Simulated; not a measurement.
**BeS: what symmetry allows forces and stress to be**

```
CELL_PARAMETERS angstrom
0.00000 2.41188 2.41188
2.31488 0.09700 2.31488
2.41188 2.41188 0.00000
ATOMIC_POSITIONS crystal
Be 0.99286 0.02143 0.99286
S 0.75714 0.72857 0.75714
```

Level of theory: DFT PBE, scalar-relativistic, plane waves, PAW.

Plane waves to 420 eV, a k mesh through Γ of 8×8×8 on the computed 2-atom cell and Gaussian smearing (0.02 eV); no spin polarisation.

This distorted cell has space group R3m, with 6 operations.

Problem. Without a calculation: in which directions can each atom feel a force?

Solution. A force must be left unchanged by every operation that keeps its atom in place, so it lies in the space that those operations leave fixed. Atoms that the group maps onto each other feel forces of one size.
```tsv
atom	site symmetry	operations at the site	equivalent to atom	allowed force (Cartesian)
Be1	3m	6	1	along (0.58, -0.58, 0.58)
S2	3m	6	2	along (0.58, -0.58, 0.58)
```

That leaves 2 independent force components of 6, tied by 1 condition that the forces sum to zero, so 1 remains. A relaxation in this cell that keeps the symmetry moves the atoms in these directions alone.

Problem. And the stress tensor?

Solution. It must be invariant under the point group, which leaves 2 independent components: xx = yy, xx = zz, yy = zz, yz = xy. Further linear relations between components hold in this frame.

Problem. Do the computed values obey this?

Solution. Yes. Forces (eV/Å):
```
Be1 -1.496  1.496 -1.496
S2   1.496 -1.496  1.496
```

Stress (GPa, compression positive, xx yy zz yz xz xy): 14.12 14.12 14.12 -10.58 10.58 -10.58. The program imposes the same operations on density, forces and stress, so this confirms the analysis and is no independent test of the calculation.

Cost: the PBE single point behind this (2 atoms in its input) took 1 s on one thread (processor not recorded). The program was a development build.
